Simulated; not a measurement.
Runs of the program on PtS. It takes space group P4_2/mmc (No. 131, tetragonal). The conventional cell has a = 3.494 Å, b = 3.494 Å, c = 6.116 Å, α = 90.00°, β = 90.00°, γ = 90.00°. Around Pt (site symmetry mmm) lie 4 S at 2.32 Å. S (site symmetry -4m2) has 4 Pt at 2.32 Å as nearest neighbours. The cell comes from a database or a generator and needn't be the stable form of this composition.

| potentials or basis | cutoff (eV) | basis error allowed | gap on the mesh (eV) | pressure (GPa) |
| --- | --- | --- | --- | --- |
| all-electron LAPW, non-relativistic | 281 | 0.002 eV/atom | - | (a) |
| all-electron LAPW, inner shells corrected to Dirac's equation | 281 | 0.002 eV/atom | 0.45 | -2.9 |
| all-electron LAPW, scalar-relativistic | 281 | 0.002 eV/atom | 0.45 | -3.0 |
| all-electron PAW datasets made for the crystal | 320 | - | 0.45 | -3.0 |

Alike in all rows: task band structure; level PBEsol; no spin polarisation; cell as given; k mesh 8 × 8 × 5; smearing fermi-dirac 0.05 eV.

Q: Fill in the values left out.

A: (a) 13.4.

Caveats: spin-orbit coupling is left out, which moves the levels of the heavy elements; relativity is left out, which matters for the heavier elements (some runs).

A k mesh can miss the band edges, and the runs leave out spin-orbit coupling on Pt.

The runs don't all hold the same shells in valence.

Time and hardware: 4 timed runs behind this (PBEsol band structure; inputs of 4 atoms) took 54 to 78 s of wall time each, on 2 threads of Intel Xeon at 2.5 GHz (Skylake/Cascade Lake). Launch command: `dft run input.yaml --threads 2 --pin off --max-ram 8192MiB --backend cpu --events-out ev --progress --plain --runs-dir out`. The hosts were shared, and the program was a development build.
